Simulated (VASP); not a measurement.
Runs of VASP 6.6.1 on VSn7O16 (a cell with a defect). The cell holds a defect, 24 atoms: a = 9.475 Å, b = 6.700 Å, c = 7.941 Å, α = 65.05°, β = 53.37°, γ = 45.00°. 

```tsv
task	spin	fixed moment (μB)	cell	gap on the mesh (eV)	moment (μB)	largest force (eV/Å)
single point	collinear, ferromagnetic start	1	as given	-	1.00	1.94
single point	collinear, ferromagnetic start	-	as given	1.41	1.00	1.94
relaxation of the atoms	collinear, ferromagnetic start	-	atoms relaxed	1.48	1.00	0.02
single point	off	-	as given	(a)	-	1.97
```

Alike in all rows: level PBEsol+U; potentials or basis VASP PAW PBE potentials, release 64 (V_sv, Sn_d, O); V d U = 3 eV; k mesh 3 × 3 × 2; cutoff (eV) 450; smearing gaussian 0.03 eV; the mesh is coarse, so values aren't converged.

**Question.** Fill in the values left out.

**Answer.** (a) none.

Caveats: all runs use coarse meshes; the PAW data sets were made with another functional, which shifts forces and pressure a little; spin-orbit coupling is left out, which moves the levels of the heavy elements (some runs); the total moment is fixed, so each spin has its own Fermi level (some runs); an odd number of electrons without spin polarisation forces a metal (some runs); a magnetic or distorted state may lie lower (some runs); U without spin polarisation on a metal has little footing (some runs).

A k mesh can miss the band edges, and the runs leave out spin-orbit coupling on Sn.

Wall-clock times with 24 atoms in the input: PBEsol+U single point (3 runs), 2.3 to 6.3 min each; PBEsol+U relaxation, 25 min. They ran on 4 MPI ranks of Intel Xeon 6975P-C (Granite Rapids). Launch command: `mpirun -np 4 vasp_std > vasp.out`. The times give a sense of scale, and aren't a controlled comparison. The hosts were shared, so the times are rough.
